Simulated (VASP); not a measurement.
The system is LaAg.

```
La Ag
1.0
     3.76000    0.00000    0.00000
     0.00000    3.76000    0.00000
     0.00000    0.00000    3.76000
La Ag
1 1
Direct
  0.50981 0.46266 0.49741
  0.03921 0.02316 0.99507
```

The cell isn't the ideal one: atoms moved at random, drawn with an rms of 0.15 Å.

| Item | Value |
| --- | --- |
| Program | VASP 6.6.1 |
| Task | relaxation of the atoms |
| Functional | r2SCAN |
| Potentials or basis | VASP PAW PBE potentials, release 64 (La, Ag) |
| Cutoff | 520 eV |
| k mesh | 7 × 7 × 7 |
| Occupations | methfessel-paxton, width 0.1 eV |
| Spin | no spin polarisation |

At the start: pressure 3.4 GPa; volume 26.58 Å³/atom.

**Question.** Where does the relaxation end?

**Answer.** Over 7 steps the energy falls by 40.0 meV/atom; space group Pm-3m (No. 221, to 0.05 Å).

The path:
```tsv
step	energy change (eV)	largest force (eV/Å)	pressure (GPa)
1	0.0000	0.6446	3.39
2	-0.0349	0.4779	2.99
3	-0.0797	0.0357	2.46
4	-0.0799	0.0165	2.45
5	-0.0799	0.0208	2.45
6	-0.0799	0.0123	2.45
7	-0.0799	0.0007	2.45
```

Final structure:
```
CELL_PARAMETERS angstrom
3.76000 0.00000 0.00000
0.00000 3.76000 0.00000
0.00000 0.00000 3.76000
ATOMIC_POSITIONS crystal
La 0.52460 0.49287 0.49620
Ag 0.02442 0.99294 0.99629
```

Caveat: the PAW data sets were made with another functional, which shifts forces and pressure a little.

Timing: the r2SCAN relaxation behind this (2 atoms in its input) needed 20 min (wall time) on one MPI rank of AMD EPYC 9R45 (Zen 5). Launch command: `mpirun -np 1 vasp_std > vasp.out`. The host was shared with other jobs.
